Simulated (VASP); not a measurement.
# C2N3 (P1) in VASP: reference runs

How does C2N3 come out in PBE? The cell is run as given.

All numbers are computed with VASP 6.6.1; they aren't measurements. Logs are shortened: lines on timing, memory, paths and dates and some standing lists are left out, and cuts for length are marked.

## 1. The cell of the first run

The typed cell holds 10 atoms: a = 4.374 Å, b = 4.443 Å, c = 3.988 Å, α = 89.79°, β = 91.14°, γ = 60.80°.

The cell comes from a database or a generator and needn't be the stable form of this composition.

## 2. Single point, PBE

Contents of INCAR:

```
SYSTEM = C2N3
PREC     = Accurate       ! precision mode
ENCUT    = 520            ! plane-wave cutoff, eV
EDIFF    = 1E-7           ! SCF threshold, eV
ISMEAR   = -1             ! smearing method
SIGMA    = 0.05           ! smearing width, eV
LREAL    = .False.        ! projectors in reciprocal space
LASPH    = .True.         ! aspherical terms in the spheres
NELM     = 80             ! most SCF steps
ALGO     = Normal         ! electronic algorithm
ISIF     = 2              ! what is computed and relaxed
LWAVE    = .False.        ! write WAVECAR
LCHARG   = .False.        ! write CHGCAR
GGA      = PE             ! functional
NBANDS   = 34             ! bands
```

Contents of KPOINTS:

```
Automatic mesh
0
Gamma
  7 7 7
  0 0 0
```

Contents of POSCAR:

```
C2N3
1.0
    3.7818183500     -2.1964439800     -0.0437873500
    3.8221912600      2.2652700400      0.0079199900
   -0.0189105000      0.0464749200      3.9881163900
C N
4 6
Direct
    0.3298114900      0.0078832500      0.4838725700
    0.9996775200      0.6701904300      0.5268388700
    0.7130662400      0.9427653000      0.0405425000
    0.0162302800      0.3248348100      0.0095320300
    0.3231094600      0.0786320300      0.1285875000
    0.9699135700      0.6088007800      0.1425285800
    0.6527950400      0.8954146700      0.6609235900
    0.0272466000      0.3452244100      0.6572575200
    0.7026143800      0.3386709300      0.9972624000
    0.2655354200      0.7875833900      0.5766544500
```

Potentials or basis: VASP PAW PBE potentials, release 64 (C, N).

Run with:

```
cat potpaw_PBE.64/C/POTCAR potpaw_PBE.64/N/POTCAR > POTCAR
mpirun -np 1 vasp_std > vasp.out
```

OUTCAR:

```text
SYSTEM = C2N3
   PREC = Accurate
   ENCUT = 520
   EDIFF = 1E-7
   ISMEAR = -1
   LREAL = .False.
   LASPH = .True.
   NELM = 80
   ISIF = 2
   GGA = PE

 ion  position               nearest neighbor table
   1  0.330  0.008  0.484-  10 1.20   7 1.42   5 1.45   8 1.61
   2  1.000  0.670  0.527-   7 1.46   8 1.48  10 1.50   6 1.57
   3  0.713  0.943  0.041-   6 1.41   5 1.55   7 1.56   9 1.75
   4  0.016  0.325  0.010-   6 1.29   5 1.33   9 1.34   8 1.41
   5  0.323  0.079  0.129-   4 1.33   1 1.45   3 1.55
   6  0.970  0.609  0.143-   4 1.29   3 1.41   2 1.57
   7  0.653  0.895  0.661-   1 1.42   2 1.46   3 1.56
   8  0.027  0.345  0.657-   4 1.41   2 1.48   1 1.61
   9  0.703  0.339  0.997-   4 1.34   3 1.75
  10  0.266  0.788  0.577-   1 1.20   2 1.50

  LATTYP: Found a triclinic cell.
 ALAT       =     4.4621962773
 B/A-ratio  =     0.9957083129
 C/A-ratio  =     0.8938271107
 COS(alpha) =     0.0036445638
 COS(beta)  =     0.0231952216
 COS(gamma) =     0.5175952097

  Lattice vectors:

 A1 = (  -0.0403729100,  -4.4617140200,  -0.0517073400)
 A2 = (  -3.8221912600,  -2.2652700400,  -0.0079199900)
 A3 = (   0.0189105000,  -0.0464749200,  -3.9881163900)

Analysis of symmetry for initial positions (statically):
=====================================================================
 Subroutine PRICEL returns:
 Original cell was already a primitive cell.

 Routine SETGRP: Setting up the symmetry group for a
 triclinic supercell.

 Subroutine GETGRP returns: Found  1 space group operations
 (whereof  1 operations were pure point group operations)
 out of a pool of  2 trial point group operations.

The static configuration has the point symmetry C_1 .

Analysis of symmetry for dynamics (positions and initial velocities):
=====================================================================
 Subroutine PRICEL returns:
 Original cell was already a primitive cell.

 Routine SETGRP: Setting up the symmetry group for a
 triclinic supercell.

 Subroutine GETGRP returns: Found  1 space group operations
 (whereof  1 operations were pure point group operations)
 out of a pool of  2 trial point group operations.

The dynamic configuration has the point symmetry C_1 .

 Subroutine INISYM returns: Found  1 space group operations
 (whereof  1 operations are pure point group operations),
 and found     1 'primitive' translations

----------------------------------------------------------------------------------------

                                     Primitive cell

  volume of cell :      67.6360

  direct lattice vectors                    reciprocal lattice vectors
     3.781818350 -2.196443980 -0.043787350     0.133564879 -0.225375483  0.003259706
     3.822191260  2.265270040  0.007919990     0.129481945  0.222980461 -0.001984503
    -0.018910500  0.046474920  3.988116390     0.001209332 -0.002917317  0.250784670

  length of vectors
     4.373606466  4.443045927  3.988432006     0.262000594  0.257856159  0.250804553

  position of ions in fractional coordinates (direct lattice)
     0.329811490  0.007883250  0.483872570
     0.999677520  0.670190430  0.526838870
     0.713066240  0.942765300  0.040542500
     0.016230280  0.324834810  0.009532030
     0.323109460  0.078632030  0.128587500
     0.969913570  0.608800780  0.142528580
     0.652795040  0.895414670  0.660923590
     0.027246600  0.345224410  0.657257520
     0.702614380  0.338670930  0.997262400
     0.265535420  0.787583390  0.576654450

  ion indices of the primitive-cell ions
   primitive index   ion index
                 1           1
                 2           2
                 3           3
                 4           4
                 5           5
                 6           6
                 7           7
                 8           8
                 9           9
                10          10

----------------------------------------------------------------------------------------

 KPOINTS: Automatic mesh

Automatic generation of k-mesh.
 Grid dimensions read from file:
 generate k-points for:    7    7    7

 Generating k-lattice:

  Cartesian coordinates                     Fractional coordinates (reciprocal lattice)
     0.019080697 -0.032196498  0.000465672     0.142857143 -0.000000000  0.000000000
     0.018497421  0.031854352 -0.000283500     0.000000000  0.142857143 -0.000000000
     0.000172762 -0.000416760  0.035826381     0.000000000 -0.000000000  0.142857143

  Length of vectors
     0.037428656  0.036836594  0.035829222

  Shift w.r.t. Gamma in fractional coordinates (k-lattice)
     0.000000000  0.000000000  0.000000000

 Subroutine IBZKPT returns following result:
 ===========================================

 Found    172 irreducible k-points:

 Following reciprocal coordinates:
            Coordinates               Weight
  0.000000  0.000000  0.000000      1.000000
  0.142857 -0.000000 -0.000000      2.000000
  0.285714 -0.000000 -0.000000      2.000000
  0.428571  0.000000 -0.000000      2.000000
 -0.000000  0.142857  0.000000      2.000000
  0.142857  0.142857  0.000000      2.000000
[... 16 lines left out ...]
 -0.428571  0.428571  0.000000      2.000000
 -0.285714  0.428571  0.000000      2.000000
 [... further k-points ...]
   k-points           NKPTS =    172   k-points in BZ     NKDIM =    172   number of bands    NBANDS=     34
   number of dos      NEDOS =    301   number of ions     NIONS =     10
   total plane-waves  NPLWV =  38880
   dimension x,y,z NGX =    36 NGY =   36 NGZ =   30
   dimension x,y,z NGXF=    72 NGYF=   72 NGZF=   60
   ions per type =               4   6
   NGX,Y,Z   is equivalent  to a cutoff of  13.68, 13.47, 12.50 a.u.
   NGXF,Y,Z  is equivalent  to a cutoff of  27.37, 26.94, 25.01 a.u.
 SYSTEM =  C2N3
   PREC   = accura    normal or accurate (medium, high low for compatibility)
   ISTART =      0    job   : 0-new  1-cont  2-samecut
   ICHARG =      2    charge: 1-file 2-atom 10-const
   ISPIN  =      1    spin polarized calculation?
   LNONCOLLINEAR =      F non collinear calculations
   LSORBIT =      F    spin-orbit coupling
   LASPH  =      T    aspherical Exc in radial PAW
   ENCUT  =  520.0 eV  38.22 Ry    6.18 a.u.   8.13  8.26  7.42*2*pi/ulx,y,z
   NELM   =     80;   NELMIN=  2; NELMDL= -5     # of ELM steps
   EDIFF  = 0.1E-06   stopping-criterion for ELM
   LREAL  =      F    real-space projection
   EDIFFG = 0.1E-05   stopping-criterion for IOM
   NSW    =      0    number of steps for IOM
   IBRION =     -1    ionic relax: 0-MD 1-quasi-New 2-CG
   NFREE  =      0    steps in history (QN), initial steepest desc. (CG)
   ISIF   =      2    stress and relaxation
   ISYM   =      2    0-nonsym 1-usesym 2-fastsym
   POTIM  = 0.5000    time-step for ionic-motion
   TEBEG  =    0.0;   TEEND  =   0.0 temperature during run
   PSTRESS=    0.0 pullay stress
   NELECT =      46.0000    total number of electrons
   NUPDOWN=      -1.0000    fix difference up-down
   EMIN   =  10.00;   EMAX   =-10.00  energy-range for DOS
   EFERMI =   0.00;   METHOD = LEGACY
   ISMEAR =    -1;   SIGMA  =   0.05  broadening in eV -4-tet -1-fermi 0-gaus
   EFERMI_NEDOS =   21; number of points for ismear=-14 and -15
   IALGO  =     38    algorithm
   IMIX   =      4    mixing-type and parameters
     AMIX     =   0.40;   BMIX     =  1.00
     AMIX_MAG =   1.60;   BMIX_MAG =  1.00
  volume/ion in A,a.u.               =       6.76        45.64
  Fermi-wavevector in a.u.,A,eV,Ry     =   1.439687  2.720614 28.200788  2.072699
  Thomas-Fermi vector in A             =   2.558515
   LORBIT       =      0    0 simple, 1 ext, 2 COOP (PROOUT), +10 PAW based schemes
   GGA     = PE    functional components
   LHFCALC =     F    Hartree Fock is set to
   AEXX    =    0.0000 exact exchange contribution
   IVDW    =     0    specifies the selected vdW correction
   LEPSILON=     F    determine dielectric tensor
   LRPA    =     F    only Hartree local field effects (RPA)
 non-spin polarized calculation
  energy-cutoff  :      520.00
  volume of cell :       67.64
 maximum number of plane-waves:      1839
 NGX is ok and might be reduce to    36
   NGX = 17   NGY = 17   NGZ = 15

 number of electron      46.0000004 magnetization

 Free energy of the ion-electron system (eV)
  ---------------------------------------------------
  ext. energy  EPLUGINS =         0.00000000
  ---------------------------------------------------
  free energy    TOTEN  =       -72.67498515 eV

  energy without entropy =      -72.65379584  energy(sigma->0) =      -72.66439049

 E-fermi :   7.0587     XC(G=0): -12.0957

 val. band max:        7.0484736456   @ k =  -0.0000  -0.4286   0.2857
 cond. band min:       7.0619418087   @ k =   0.4286  -0.1429   0.2857
 fundamental gap:      0.0134681630
 Fermi energy:         7.0587046542

 k-point     1 :       0.0000    0.0000    0.0000
  band No.  band energies     occupation
      1     -17.5249      2.00000
      2     -13.6163      2.00000
      3     -12.1170      2.00000
      4     -11.2825      2.00000
      5     -10.1901      2.00000
      6      -9.6162      2.00000
[... 26 lines left out ...]
     33      16.7770      0.00000
     34      17.2606      0.00000

 k-point     2 :       0.1429   -0.0000   -0.0000
  band No.  band energies     occupation
      1     -17.4180      2.00000
      2     -13.8800      2.00000
      3     -12.3019      2.00000
      4     -11.0907      2.00000
      5     -10.0768      2.00000
      6      -9.7220      2.00000
[... 26 lines left out ...]
     33      16.4685      0.00000
     34      17.3476      0.00000
[... 775 lines left out ...]
     33      16.7683      0.00000
     34      17.6169      0.00000

 k-point    24 :      -0.2857    0.4286    0.0000
  band No.  band energies     occupation
      1     -16.7637      2.00000
      2     -15.0710      2.00000
      3     -12.3789      2.00000
      4     -11.1252      2.00000
      5     -10.5428      2.00000
      6      -9.1620      2.00000
[... 26 lines left out ...]
     33      16.9165      0.00000
     34      17.7556      0.00000

 [... further k-points ...]

------------------------ aborting loop because EDIFF is reached ----------------------------------------

  FORCE on cell =-STRESS in cart. coord.  units (eV):
  Direction    XX          YY          ZZ          XY          YZ          ZX
  --------------------------------------------------------------------------------------
  -------------------------------------------------------------------------------------
  Total       17.0119926     13.4871856     11.8502919      6.0555599     -3.0788986     -3.9095021
  in kB      402.9841191    319.4876540    280.7125282    143.4455400    -72.9336817    -92.6092139
  external PRESSURE =     334.3947671 kB  Pullay stress =       0.0000000 kB

 VOLUME and BASIS-vectors are now :
 -----------------------------------------------------------------------------
  energy-cutoff  :      520.00
  volume of cell :       67.64
      direct lattice vectors                 reciprocal lattice vectors
     3.781818350 -2.196443980 -0.043787350     0.133564879 -0.225375483  0.003259706
     3.822191260  2.265270040  0.007919990     0.129481945  0.222980461 -0.001984503
    -0.018910500  0.046474920  3.988116390     0.001209332 -0.002917317  0.250784670

 POSITION                                       TOTAL-FORCE (eV/Angst)
 -----------------------------------------------------------------------------------
      1.26827     -0.68407      1.91536         4.911269      3.432812     -1.302530
      6.33223     -0.65309      2.06263         0.166415     -0.721836     -1.778792
      6.29935      0.57129      0.13793        -1.263499      4.666804     -6.205085
      1.30278      0.70063      0.03988        -0.617624     -1.784446     -3.743372
      1.52006     -0.52559      0.49930         0.567929     -6.769010      4.804243
      5.99229     -0.74464      0.53077         8.642583      8.679932      5.939405
      5.87870      0.62524      2.61435         5.296048     -1.546579      0.636428
      1.41013      0.75273      2.62276         4.728897     -0.838673     -3.648876
      3.93277     -0.72972      3.94912        -7.557030     -1.400285      2.370593
      4.00360      1.22766      2.29438       -14.874988     -3.718719      2.927986
 -----------------------------------------------------------------------------------
    total drift:                                0.000170      0.000282     -0.000330

  FREE ENERGIE OF THE ION-ELECTRON SYSTEM (eV)
  ---------------------------------------------------
  free  energy   TOTEN  =       -72.6749851474 eV

  energy  without entropy=      -72.6537958388  energy(sigma->0) =      -72.66439049
```

It took 4.3 min on 1 thread of Intel Xeon Platinum 8488C (Sapphire Rapids), shared host; peak memory 0.37 GiB.

Results:

* Free energy: -72.6750 eV
* Pressure: 33.4 GPa
* Largest force: 15.610 eV/Å
* Band gap on the k mesh: none (metal or under the smearing width)

Forces in eV/Å, atoms in the order of the input:
```
C     4.911   3.433  -1.303
C     0.166  -0.722  -1.779
C    -1.263   4.667  -6.205
C    -0.618  -1.784  -3.743
N     0.568  -6.769   4.804
N     8.643   8.680   5.939
N     5.296  -1.547   0.636
N     4.729  -0.839  -3.649
N    -7.557  -1.400   2.371
N   -14.875  -3.719   2.928
```

Stress tensor (GPa, compression positive):
```
40.30 14.34 -9.26
14.34 31.95 -7.29
-9.26 -7.29 28.07
```

Levels at points of the mesh, in eV from the Fermi level:
```
           k point  band 20  band 21  band 22  band 23  band 24  band 25  band 26  band 27
(0.00, 0.00, 0.00)    -1.73    -1.35    -0.86    -0.16     0.37     3.49     4.82     5.19
```

Caveat: the standard files for N, O and F lose accuracy on very short bonds; so large a pressure means that the cell lies far from this level's equilibrium, or that cutoff or potentials fall short; forces of over 1 eV/Å show positions far from the minimum, so gaps and moduli don't describe the material at rest.
